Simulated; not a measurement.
ZrBr: settings compared

Run with:

```bash
dft run input.yaml --threads 1 --pin off --max-ram 2560MiB --backend cpu --events-out ev --progress --plain --runs-dir out
```

The input file (plane waves):

```yaml
crystal:
  lattice:
    - [3.479608, 0.0, 0.0]
    - [-1.739804, 3.013436, 0.0]
    - [-1.739804, 1.004479, 9.294252]
  atoms:
    - { symbol: Zr, position: [0.2092, 0.7908, 0.6276] }
    - { symbol: Zr, position: [0.7908, 0.2092, 0.3724] }
    - { symbol: Br, position: [0.3917, 0.6083, 0.1751] }
    - { symbol: Br, position: [0.6083, 0.3917, 0.8249] }
  symmetry: { tolerance: 0.0003 }
kpoints:
  mp_grid: { grid: [6, 6, 6], shift: [0, 0, 0] }
magnetization:
  spin_polarized: false
scf:
  occupations: { method: gaussian, width: 0.089 }
hamiltonian:
  pseudopotentials: { kind: paw }
  xc: pbe
basis:
  ecutwfc: 420
output:
  forces: true
  stress: true
  eigenvalues: true
```

Origin of the cell: a database entry, scaled a little.

Output of this run (shortened):

```
SCF iter   1: F=—  HF=-13937.987002 eV  Δρ=3.24e-3  dr2=3.99e-3
SCF iter   2: F=—  HF=-13937.992100 eV  Δρ=4.78e-4  dr2=4.52e-4
SCF iter   3: F=—  HF=-13937.992227 eV  Δρ=3.95e-4  dr2=9.36e-4
SCF iter   4: F=—  HF=-13937.992066 eV  Δρ=7.32e-5  dr2=1.22e-5
SCF iter   5: F=—  HF=-13937.992059 eV  Δρ=1.68e-5  dr2=3.92e-7
SCF iter   6: F=-13937.992059 eV  HF=-13937.992059 eV  Δρ=5.67e-6  dr2=3.74e-8
SCF 1 converged in 6 iterations: F = -13937.992059 eV  dr2 = 3.74e-8
SCF converged after 6 iterations
Free energy (F): -13937.992059 eV
Harris-Foulkes:  -13937.992059 eV  (|F-HF|=7.10e-9)
Internal energy: -13937.988240 eV  (E = F + TS)
E sigma→0 (E₀):  -13937.990150 eV
Entropy (-TS):   -0.003819 eV (-0.955 meV/atom)
Fermi energy:    10.654774 eV
--- Per-component energies (eV) ---
  E_band       = -263.734286
  E_kinetic    = 934.917605
  E_local      = -2448.536419  (includes V_loc(G=0)·N_el)
  E_nonlocal   = 300.541405
  E_hartree    = 861.978246
  E_xc         = -853.614363
  E_vxc        = -590.813487  (∫ρ·V_xc dr)
  E_paw        = -10401.315020  (= ΣΔE_a)
  E_vpaw       = -183.805171  (= ΣTr[D̂ρ^β])
  E_aug_tail   = 0.000048  (compensation charges beyond the density's cutoff)
  E_ewald      = -2331.959742
  E_smearing   = -0.003819  (= −TS)
  Σ components = -13937.992059   (vs F -13937.992059, Δ=0.00e0)
--- Forces (eV/Å), atoms counted from 1 ---
  atom   1  Zr    -0.000000    -0.000000    -0.589007
  atom   2  Zr     0.000000     0.000000     0.589007
  atom   3  Br     0.000000    -0.000000    -0.461568
  atom   4  Br    -0.000000     0.000000     0.461568
  max |Σ_I F_I| component: 4.63e-18 eV/Å
--- Stress (GPa, compression-positive) ---
        3.790338      -0.000000      -0.000000
        0.000000       3.790338       0.000000
       -0.000000       0.000000       4.662348
  P = ⅓ Tr σ = 4.0810 GPa (40.810 kbar)
```

The same input was run again with these changes:

1. `scf.occupations.width` 0.089 → default; `scf.occupations.method` gaussian → tetrahedron_uncorrected; `hamiltonian.pseudopotentials` { kind: paw } → { kind: nc }
2. `kpoints.mp_grid.grid` [6, 6, 6] → [8, 8, 8]
3. `scf.occupations.method` gaussian → fermi_dirac; `scf.occupations.width` 0.089 → 0.2; `basis.ecutwfc` 420 → "800 eV"
4. `scf.mixing` default → { algorithm: anderson, beta: 0.001, ndim: 1 }; `scf.max_iter` default → 80

```json
{"run": "base", "end": "converged", "SCF iterations": "6", "P (GPa)": "4.08", "max force component (eV/Å)": "0.589", "gap on mesh (eV)": "none", "moment (μB)": "–", "ΔE(σ→0) (meV/atom)": "0"}
{"run": "1", "end": "converged", "SCF iterations": "11", "P (GPa)": "4.14", "max force component (eV/Å)": "0.706", "gap on mesh (eV)": "none", "moment (μB)": "–", "ΔE(σ→0) (meV/atom)": "–"}
{"run": "2", "end": "converged", "SCF iterations": "6", "P (GPa)": "4.09", "max force component (eV/Å)": "0.657", "gap on mesh (eV)": "none", "moment (μB)": "–", "ΔE(σ→0) (meV/atom)": "1.50"}
{"run": "3", "end": "converged", "SCF iterations": "6", "P (GPa)": "4.19", "max force component (eV/Å)": "0.450", "gap on mesh (eV)": "–", "moment (μB)": "–", "ΔE(σ→0) (meV/atom)": "4.34"}
{"run": "4", "end": "converged", "SCF iterations": "38", "P (GPa)": "4.08", "max force component (eV/Å)": "0.589", "gap on mesh (eV)": "none", "moment (μB)": "–", "ΔE(σ→0) (meV/atom)": "0.00"}
```

Energies are compared only where functional, datasets, charge and starting cell are the same.

Not properties of the system: run 3 (too coarse or loose: `scf.occupations.width` = 0.2).

Caveats of the base run: no moments, though an odd count or open d shells may carry them; the k mesh is coarse if the cell is a metal.

Run 1: the cutoff lies below the datasets' advice.
Run 3: wide smearing.

Time of the base run: 4.3 s of wall time on 1 CPU thread(s) of a shared host, from the program's own first density.
